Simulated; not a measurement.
ZrSiS:

```
CELL_PARAMETERS angstrom
3.54400 0.00000 0.00000
0.00000 3.54400 0.00000
0.00000 0.00000 8.05500
ATOMIC_POSITIONS crystal
Zr 0.50000 0.00000 0.72750
Zr 0.00000 0.50000 0.27250
S 0.50000 0.00000 0.37800
S 0.00000 0.50000 0.62200
Si 0.50000 0.50000 0.00000
Si 0.00000 0.00000 0.00000
```

* Program: an electronic-structure code
* Task: relaxation of cell and atoms
* Functional: PBEsol
* Dispersion: D4
* Potentials or basis: built-in PAW
* Cutoff: 420 eV (not typed: the program's choice for these potentials)
* k mesh: 8 × 8 × 4
* Occupations: fermi-dirac, width 0.05 eV
* Spin: no spin polarisation

At the start: volume 16.86 Å³/atom.

Question: Where does the relaxation end?

Answer: It ends after 5 steps and the volume is 16.34 Å³/atom (-3.1 %); space group P4/nmm (No. 129, to 0.05 Å).

The path:
```
step  energy change (eV)  largest force (eV/Å)  volume (Å³)
   1              0.0000                0.2447       101.17
   2             -0.0483                0.0481        98.26
   3             -0.0487                0.0363        97.96
   4             -0.0489                0.0035        98.04
   5             -0.0485                0.0036        98.04
```

Final structure:
```
Zr S Si
1.0
     3.50246    0.00000    0.00000
     0.00000    3.50246    0.00000
     0.00000    0.00000    7.99213
Zr S Si
2 2 2
Direct
  0.50000 0.00000 0.72884
  0.00000 0.50000 0.27116
  0.50000 0.00000 0.37989
  0.00000 0.50000 0.62011
  0.50000 0.50000 0.00000
  0.00000 0.00000 0.00000
```

Caveat: the plane-wave basis is chosen anew once the cell has moved, so the energies of steps on either side of that aren't comparable; the PAW data sets come from PBE, with cores solved anew for the run's functional, which leaves a small shift of forces and pressure.

The PBEsol+D4 cell relaxation behind this (6 atoms in its input) took 16 s on 2 threads of Intel Xeon Platinum 8488C (Sapphire Rapids), with a peak memory of 0.49 GiB. The command was `dft run input.yaml --threads 2 --pin off --max-ram 5632MiB --backend cpu --events-out ev --progress --plain --runs-dir out`. The host was shared with other jobs. The program was a development build.
